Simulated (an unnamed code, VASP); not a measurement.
## NbH in VASP and in the unnamed code

```xyz
2
Lattice="0.0000 2.2800 2.2800 2.2800 0.0000 2.2800 2.2800 2.2800 0.0000" Properties=species:S:1:pos:R:3 pbc="T T T"
Nb    0.0000    0.0000    0.0000
H     1.1400    1.1400    1.1400
```

Alike in both runs: task relaxation of cell and atoms; functional PBE; k mesh 8 × 8 × 8; occupations gaussian, width 0.1 eV; no spin polarisation.

|  | VASP | unnamed code |
| --- | --- | --- |
| version | VASP 6.6.1 | unnamed code |
| potentials or method | VASP PAW PBE potentials, release 64 (Nb_sv, H) | scalar-relativistic, plane waves, PAW |
| plane-wave cutoff (eV) | 600 | 420 |
| valence electrons in the cell | 14 | 14 |

|  | VASP | unnamed code | unnamed code less VASP |
| --- | --- | --- | --- |
| gap on the k mesh at the Fermi level, each at its own relaxed structure (eV) | none | none | - |
| relaxed volume (Å³/atom) | 10.99 | 11.00 | +0.007 |
| relaxed cell length with the largest relative difference (Å) | 3.145 | 3.145 | +0.0007 |
| energy change over the relaxation (meV/atom) | -33 | -31 | +1.7 |

A gap of «none» marks a metal or a gap that the smearing closes.
